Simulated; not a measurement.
**Collinear states of RuPbO3**

Theory: DFT PBE, scalar-relativistic, plane waves, PAW.

```
CELL_PARAMETERS angstrom
4.00014 0.00000 0.00000
0.00000 4.00014 0.00000
0.00000 0.00000 4.00014
ATOMIC_POSITIONS crystal
Ru 0.00000 0.00000 0.00000
Pb 0.50000 0.50000 0.50000
O 0.00000 0.00000 0.50000
O 0.00000 0.50000 0.00000
O 0.50000 0.00000 0.00000
```

```json
{
 "plane-wave cutoff": "420 eV",
 "Γ-centred k-mesh": "10×10×10",
 "occupation rule": "Gaussian smearing, 0.1 eV",
 "list of starting moments (μB, in atom order)": "1 0 0 0 0",
 "check for lower electronic states after the SCF": "off"
}
```

Each order was relaxed in cell and atoms. A propagation vector, in units of the reciprocal vectors, doubles the cell, which takes an equally dense mesh. Site moments are spin moments in atom-centred spheres that scale with the neighbour distance. The states are those that the runs reached from these starts; a lower one can exist.

Q: Starts tried: no spin; ferromagnetic; antiferromagnetic, doubled cell, propagation vector (0, 0, 1/2). Which state comes out lowest, and what are the moments?

A: The lowest state is ferromagnetic, reached from the start “ferromagnetic”, with site moments (μB) Ru +0.84, O +0.12 (×3).

```json
{"start": "no spin", "ends": "non-magnetic", "energy above lowest (meV/atom)": "18.0", "site moments (μB)": "none over 0.05", "gap on mesh (eV)": "metal", "volume (Å³/atom)": "12.58"}
{"start": "ferromagnetic", "ends": "ferromagnetic", "energy above lowest (meV/atom)": "0.00", "site moments (μB)": "Ru +0.84, O +0.12 (×3)", "gap on mesh (eV)": "metal", "volume (Å³/atom)": "12.65"}
{"start": "antiferromagnetic, doubled cell, propagation vector (0, 0, 1/2)", "ends": "antiferromagnetic", "energy above lowest (meV/atom)": "5.75", "site moments (μB)": "Ru +0.79, O +0.12 (×2), Ru -0.79, O -0.12 (×2)", "gap on mesh (eV)": "metal", "volume (Å³/atom)": "12.69"}
```

Symmetry holds off the tilts and polar distortions that many cubic perovskites undergo.

Cost: 3 runs of about 5.6 core-minutes in all, on Intel Xeon (Ice Lake) (shared hosts).